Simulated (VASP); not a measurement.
Runs of VASP 6.6.1 on CaS. All rows change the cell; the cell of one of them follows. Symmetry: I4/mmm, No. 139, tetragonal system. Conventional cell: a = 4.021 Å, b = 4.021 Å, c = 6.027 Å, α = 90.00°, β = 90.00°, γ = 90.00°. Ca (site symmetry 4/mmm) is surrounded by 6 S at 2.84 to 3.01 Å. S (site symmetry 4/mmm) has 6 Ca at 2.84 to 3.01 Å as nearest neighbours. 

```tsv
cell	gap on the mesh (eV)	pressure (GPa)
strain +0.0600 x Voigt [1, 0, 0, 0, 0, 0], atoms carried along	(b)	-3.9
strain -0.0150 x Voigt [1, 0, 0, 0, 0, 0], atoms carried along	(a)	-0.5
strain +0.0450 x Voigt [1, 0, 0, 0, 0, 0], atoms carried along	2.31	-3.4
strain -0.0300 x Voigt [1, 0, 0, 0, 0, 0], atoms carried along	(c)	0.5
```

Alike in all rows: task single point; level PBEsol; potentials or basis VASP PAW PBE potentials, release 64 (Ca_sv, S); no spin polarisation; k mesh 8 × 8 × 8; cutoff (eV) 520; smearing gaussian 0.05 eV.

Estimate the missing entries.

(a) 2.17; (b) 2.34; (c) 2.11.

Caveats: the PAW data sets were made with another functional, which shifts forces and pressure a little.

A k mesh can miss the band edges.

Run times: 4 timed runs behind this (PBEsol single point; inputs of 2 atoms) needed 23 to 34 s of wall time each, on one MPI rank of Intel Xeon Platinum 8559C (Emerald Rapids). Launch command: `mpirun -np 1 vasp_std > vasp.out`. The hosts were shared, so the times are rough.
